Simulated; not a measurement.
**Elastic constants of TiH₂: input and output**

These are results of DFT PBEsol, scalar-relativistic, plane waves, PAW, not measurements.

Launched with:
```bash
dft run input.yaml --threads 1 --pin off --max-ram 3072MiB --backend cpu --events-out ev --progress --plain --runs-dir out
```

Input (bare energies are in eV):
```yaml
crystal:
  lattice:
    - [-1.548772134, 1.548772134, 2.1894085737]
    - [1.548772134, -1.548772134, 2.1894085737]
    - [1.548772134, 1.548772134, -2.1894085737]
  atoms:
    - { symbol: Ti, position: [0.0, 0.0, 0.0] }
    - { symbol: H, position: [0.75, 0.25, 0.5] }
    - { symbol: H, position: [0.25, 0.75, 0.5] }
basis:
  ecutwfc: 420
kpoints:
  mp_grid: { grid: [18, 18, 18] }
hamiltonian:
  xc: pbesol
scf:
  occupations: { method: fermi_dirac, width: 0.15 }
output:
  forces: true
  stress: true
  eigenvalues: true
elastic:
  mode: relaxed_ion
  amplitude: 0.005
  stencil: two_point
```

From the output:
```
--- Elastic constants: 4 strain directions × 2 members + reference (group order 16) ---
  dense FFT box of the reference and of every strained cell: 24×24×24
  strains applied: 11, 33, 23, 12; error gains: componentwise 1.00 (the most a stress slope's error grows in a printed constant), spectral 1.41 (1 for all six strains in a standard setting)
  C = ∂σ_k/∂η_j (tension-positive GPa; Voigt order 11 22 33 23 13 12):
       187.014    121.517    141.597      0.000      0.000      0.000
       121.517    187.014    141.597      0.000      0.000      0.000
       141.569    141.569    166.662     -0.000      0.000      0.000
         0.000      0.000     -0.000     32.639      0.000      0.000
         0.000      0.000      0.000      0.000     32.639      0.000
         0.000      0.000      0.000      0.000      0.000     12.659
  reference stress σ⁰ (GPa):      0.002      0.002     -0.008      0.000      0.000     -0.000
  C* (energy form; C + prestress term) asymmetry max|C*_kj − C*_jk| = 3.809e-2 GPa — a small one proves nothing (zero by symmetry where the batch's group is 432, −43m or m−3m); a large one is finite-difference/SCF noise where every solve ...
  moduli (Voigt/Reuss/Hill, GPa): K = 150.01/150.01/150.01   G = 24.65/19.98/22.32   E = 63.79   ν = 0.429
  mechanically stable: yes (min eigenvalue of sym C = 12.66 GPa)
  strain η (Voigt 11):  stress-route row diagonal C_11 = 187.01 GPa, energy-path curvature d²(F+E_count+ΔE)/dδ²/Ω₀ = 187.04 GPa
         δ    σ_11 (GPa) F (eV) n_scf n_hpsi n_pw
    -5.000e-3      -0.9374       -2506.9635222       6  138790    420   relax 3 steps, max|allowed force component| 3.29e-8 eV/Å
     5.000e-3       0.9327       -2506.9635218       7  167473    426   relax 3 steps, max|allowed force component| 9.00e-9 eV/Å
  strain η (Voigt 33):  stress-route row diagonal C_33 = 166.66 GPa, energy-path curvature d²(F+E_count+ΔE)/dδ²/Ω₀ = 166.73 GPa
         δ    σ_33 (GPa) F (eV) n_scf n_hpsi n_pw
    -5.000e-3      -0.8435       -2506.9635514       8   99504    424   relax 0 steps, max|allowed force component| 4.34e-19 eV/Å
     5.000e-3       0.8231       -2506.9635641       6   98564    428   relax 0 steps, max|allowed force component| 7.23e-20 eV/Å
  strain η (Voigt 23):  stress-route row diagonal C_44 = 32.64 GPa, energy-path curvature d²(F+E_count+ΔE)/dδ²/Ω₀ = 32.61 GPa
         δ    σ_23 (GPa) F (eV) n_scf n_hpsi n_pw
    -5.000e-3      -0.1632       -2506.9637751       6  249043    424   relax 3 steps, max|allowed force component| 1.71e-5 eV/Å
     5.000e-3       0.1632       -2506.9637751       7  299692    424   relax 3 steps, max|allowed force component| 1.97e-6 eV/Å
  strain η (Voigt 12):  stress-route row diagonal C_66 = 12.66 GPa, energy-path curvature d²(F+E_count+ΔE)/dδ²/Ω₀ = 12.65 GPa
         δ    σ_12 (GPa) F (eV) n_scf n_hpsi n_pw
    -5.000e-3      -0.0633       -2506.9638068       7  176370    424   relax 0 steps, max|allowed force component| 7.23e-20 eV/Å
     5.000e-3       0.0633       -2506.9638068       5  158259    424   relax 0 steps, max|allowed force component| 1.45e-19 eV/Å
```

The run took 5.3 min on 1 thread of Arm Neoverse V1, on a shared host, peak memory 0.67 GiB.

In a metal, frequencies and elastic constants depend on the k mesh and the smearing, soft modes and shear constants most.

The least eigenvalue is 12.7 GPa; in a metal on this mesh the verdict on stability isn't firm within about 20 GPa or a tenth of the bulk modulus.